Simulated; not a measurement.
A run of the program:

File input.yaml:

```yaml
crystal:
  lattice:
    - [4.287, 0.0, 0.0]
    - [-2.1435, 3.712650906, 0.0]
    - [0.0, 0.0, 7.225]
  atoms:
    - { symbol: Eu, position: [0.0, 0.0, 0.0], spin: 7.0 }
    - { symbol: As, position: [0.6666666667, 0.3333333333, 0.74] }
    - { symbol: As, position: [0.3333333333, 0.6666666667, 0.26] }
    - { symbol: Mn, position: [0.6666666667, 0.3333333333, 0.38], spin: 4.0 }
    - { symbol: Mn, position: [0.3333333333, 0.6666666667, 0.62], spin: 4.0 }
hamiltonian:
  xc: pbesol
  pseudopotentials: { kind: paw }
magnetization:
  spin_polarized: true
kpoints:
  mp_grid: { grid: [7, 7, 4] }
scf:
  occupations: { method: fermi_dirac, width: 0.05 }
output:
  forces: true
  stress: true
  write_density: true
  write_potential: true
  elf: true
  volumetric_format: npy
relax:
  f_tol: 0.01
  max_steps: 40
  cell: { stress_tol: 0.05 }
```

Potentials or basis: built-in PAW.

Run with:

```bash
$ dft run input.yaml --threads 2 --pin off --max-ram 5632MiB --backend cpu --events-out ev --progress --plain --runs-dir out
```

Hardware: 2 threads of AMD EPYC 9R45 96-Core Processor (Zen 5) (shared host).

How long does it take, and how much memory?

Run time: 44 s on 2 threads of AMD EPYC 9R45 96-Core Processor (Zen 5), with other jobs on the host, peak memory 0.82 GiB. Counts: scf iterations 137, plane waves 1811, k points 28, bands 56, ion steps 9.
